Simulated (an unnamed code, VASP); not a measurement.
LiBr in VASP and in the unnamed code

File INCAR:

```
SYSTEM = LiBr
PREC = Accurate
ENCUT = 520
EDIFF = 1E-7
ISMEAR = -1
SIGMA = 0.05
LREAL = .FALSE.
LASPH = .TRUE.
NELM = 80
ALGO = Normal
ISIF = 2
LWAVE = .FALSE.
LCHARG = .FALSE.
GGA = PE
NBANDS = 18
```

Contents of KPOINTS:

```
regular mesh
0
G
  8 8 4
  0 0 0
```

File POSCAR:

```
LiBr
1.0
    4.0839199172      0.0000000000      0.0000000000
   -2.0419599586      3.5367783954      0.0000000000
    0.0000000000      0.0000000000      6.6028305159
Br Li
2 2
Direct
    0.3333333333      0.6666666667      0.9981227600
    0.6666666667      0.3333333333      0.4981227600
    0.3333333333      0.6666666667      0.3768752400
    0.6666666667      0.3333333333      0.8768752400
```

The input input.yaml:

```yaml
crystal:
  lattice:
    - [4.0839199172, 0.0, 0.0]
    - [-2.0419599586, 3.5367783954, 0.0]
    - [0.0, 0.0, 6.6028305159]
  atoms:
    - { symbol: Br, position: [0.3333333333, 0.6666666667, 0.99812276] }
    - { symbol: Br, position: [0.6666666667, 0.3333333333, 0.49812276] }
    - { symbol: Li, position: [0.3333333333, 0.6666666667, 0.37687524] }
    - { symbol: Li, position: [0.6666666667, 0.3333333333, 0.87687524] }
hamiltonian:
  xc: pbe
  pseudopotentials: { kind: paw }
kpoints:
  mp_grid: { grid: [8, 8, 4] }
scf:
  occupations: { method: fermi_dirac, width: 0.05 }
output:
  forces: true
  stress: true
  eigenvalues: true
```

Change from the starting cell: volume scaled by 0.96.

Alike in both runs: task single point; functional PBE; k mesh 8 × 8 × 4; occupations fermi-dirac, width 0.05 eV; no spin polarisation.

```csv
,VASP,unnamed code
version,VASP 6.6.1,unnamed code
potentials or method,"VASP PAW PBE potentials, release 64 (Br, Li_sv)",unnamed-code PAW
plane-wave cutoff (eV),520,420
valence electrons in the cell,20,20
```

|  | VASP | unnamed code | unnamed code less VASP |
| --- | --- | --- | --- |
| gap on the k mesh at the Fermi level (eV) | 5.12 | 5.11 | -0.005 |
| least direct gap on the mesh (eV) | 5.12 | 5.11 | -0.005 |

 A k mesh can miss the band edges.

Time and hardware:

- unnamed code: 1.6 s of wall time on 2 threads of an Arm Neoverse V2, started by `dft run input.yaml --threads 2 --pin off --max-ram 5120MiB --backend cpu --events-out ev --progress --plain --runs-dir out`.

Each time is that of a single run on a shared host, so it is rough. A run may also have computed things that aren't shown. The unnamed code was a development build.
